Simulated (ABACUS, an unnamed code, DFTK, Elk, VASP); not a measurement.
KF: energy against volume and a worked fit

The structure is cubic, space group Fm-3m (No. 225). The conventional cell has a = 5.344 Å, b = 5.344 Å, c = 5.344 Å, α = 90.00°, β = 90.00°, γ = 90.00°. Around K (site symmetry m-3m) lie 6 F at 2.67 Å. F (site symmetry m-3m) is surrounded by 6 K at 2.67 Å.

The cell was scaled at fixed shape and fractions and run with VASP, PBE PAW files F, K_sv, 520 eV; PBE, k mesh 9 × 9 × 9 on the cell of 2 atoms, fermi-dirac occupations of 0.05 eV, no spin polarisation, no spin-orbit coupling. Energies are those that the program minimises, any entropy of the smearing included.

| V (Å³/atom) | energy over the lowest row (meV/atom) |
| --- | --- |
| 17.9293 | 24.893 |
| 18.3108 | 16.018 |
| 18.6923 | ? |
| 19.0738 | 4.548 |
| 19.4552 | 1.531 |
| 19.8367 | 0.096 |
| 20.2182 | 0.000 |

**Question.** Fit the third-order Birch-Murnaghan form, give V0, B0 and B′, and predict the energy left open.

**Answer.** With y = (V0/V)^(2/3), E = E0 + (9 V0 B0/16) [(y - 1)³ B′ + (y - 1)² (6 - 4y)]. Least squares through the rows shown give V0 = 20.0468 Å³/atom, E0 = -0.123 meV, B0 = 28.77 GPa (1 eV/Å³ = 160.218 GPa) and B′ = 4.90, with a largest miss of 0.017 meV. At V = 18.6923 the form with these constants gives 9.306 meV; the run gave 9.307 meV an atom. Other set-ups at this level, from all their volumes (Å³/atom, GPa): ABACUS, PseudoDojo NC SR 0.4.1 PBE standard, plane waves: V0 19.860, B0 29.06; the unnamed code, unnamed-code PAW (earlier soft set): V0 19.911, B0 29.01; DFTK, PseudoDojo SR PBE 0.4.1 standard (PBE): V0 19.862, B0 29.05; Elk, all-electron APW+lo, large basis: V0 19.914, B0 29.

Run times:

- unnamed code: 7.3 s of wall time on 1 thread of an Intel Xeon at 2.3 GHz.

Each run was timed once on a host shared with other jobs, which can slow it. The unnamed code's time covers its whole scan over volumes. A run may also have computed things that aren't shown. The unnamed code was a development build.
